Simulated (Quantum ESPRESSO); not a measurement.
## InRh: equation of state with PBE

Crystal: InRh.

```xyz
2
Lattice="3.1960 0.0000 0.0000 0.0000 3.1960 0.0000 0.0000 0.0000 3.1960" Properties=species:S:1:pos:R:3 pbc="T T T"
In    1.5980    1.5980    1.5980
Rh    0.0000    0.0000    0.0000
```

| Property | Result |
| --- | --- |
| Program | Quantum ESPRESSO 7.5 |
| Task | equation of state |
| Functional | PBE |
| Potentials or basis | SSSP 1.3 efficiency PBE |
| Cutoff | 816 eV |
| Density cutoff | 5987 eV |
| k mesh | 8 × 8 × 8 |
| Occupations | fermi-dirac, width 0.05 eV |
| Spin | no spin polarisation |

```yaml
Equilibrium_volume: 16.95 Å³/atom
Bulk_modulus: 151 GPa
Pressure_derivative_of_the_bulk_modulus: 5.0
```

Energy against volume, from the lowest point:
| volume (Å³/atom) | energy (meV/atom) |
| --- | --- |
| 15.343 | 88.34 |
| 15.670 | 53.84 |
| 15.996 | 28.73 |
| 16.323 | 11.97 |
| 16.649 | 2.68 |
| 16.976 | 0.00 |
| 17.302 | 3.22 |

All runs of the series together: 3.7 min on 1 thread of Arm Neoverse N1 (shared host).

PBE usually gives volumes a little too large and moduli too small. Zero-point motion and thermal expansion aren't in these numbers.
